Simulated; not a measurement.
## AlN: the effect of functional

Crystal: AlN.

```xyz
4
Lattice="3.0495 0.0000 0.0000 -1.5247 2.6409 0.0000 0.0000 0.0000 4.8793" Properties=species:S:1:pos:R:3 pbc="T T T"
Al    1.5247    0.8803    2.4397
Al    0.0000    1.7606    0.0000
N     1.5247    0.8803    4.2938
N     0.0000    1.7606    1.8541
```

The cell isn't the ideal one: volume scaled by 0.94.

Alike in all runs:

```yaml
Program: an electronic-structure code
Task: single point
Potentials_or_basis: all-electron LAPW, scalar-relativistic
Cutoff: 362 eV (chosen from the basis error)
Basis_error_allowed: 0.002 eV/atom
k_mesh: 10 × 10 × 6
Occupations: fermi-dirac, width 0.05 eV
Spin: no spin polarisation
```

| functional | gap on the mesh (eV) | pressure (GPa) | largest force (eV/Å) |
| --- | --- | --- | --- |
| LDA | 4.80 | 8.9 | 0.17 |
| PBEsol | 4.69 | 14.2 | 0.18 |
| r2SCAN | ? | ? | ? |

Question: What does the run with functional r2SCAN give?

Answer: gap on the mesh 5.47 eV; pressure 13.6 GPa; largest force 0.17 eV/Å.

A k mesh can miss the band edges.

Runs at the PBE level aren't shown here.

Wall times with 4 atoms in the input: LDA single point, 18 s; PBEsol single point, 21 s; r2SCAN single point, 25 s. They ran on 2 threads of AMD EPYC 7R43 (Zen 3). The times give a sense of scale, and aren't a controlled comparison. The hosts were shared, so the times are rough. The program was a development build.
